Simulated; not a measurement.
## CoPd: equation of state with LDA

CoPd:

```
CELL_PARAMETERS angstrom
1.34593 0.77707 4.29392
-1.34593 0.77707 4.29392
0.00000 -1.55415 4.29392
ATOMIC_POSITIONS crystal
Pd 0.50000 0.50000 0.50000
Co 0.00000 0.00000 0.00000
```

The cell comes from a database or a generator and needn't be the stable form of this composition.

| Property | Result |
| --- | --- |
| Program | unnamed code |
| Task | equation of state |
| Functional | LDA |
| Potentials or basis | built-in PAW |
| Cutoff | 420 eV |
| Density cutoff | 1680 eV |
| k mesh | 11 × 11 × 11 |
| Occupations | fermi-dirac, width 0.05 eV |
| Spin | collinear spin, ferromagnetic start |
| Starting moments | [0.0, 2.0] μB |

- Equilibrium volume: 12.38 Å³/atom (rough: see the caveat)
- Bulk modulus at fixed shape and positions: 236 GPa (rough)

Energy against volume, from the lowest point:
```
volume (Å³/atom)  energy (meV/atom)
          12.665               0.00
          12.934              12.26
          13.203              31.10
          13.473              55.72
          13.742              85.40
          14.012             119.51
          14.281             157.45
```

All runs of the series together: 3.7 min on 2 threads of Intel(R) Xeon(R) Processor @ 2.50GHz (Skylake/Cascade Lake), on a shared host.

Caveat: the minimum lies near or beyond the end of the volumes run; the cell was scaled at fixed shape and fractional positions, which overstates the stiffness of a crystal with free parameters, most of all of layers and chains.
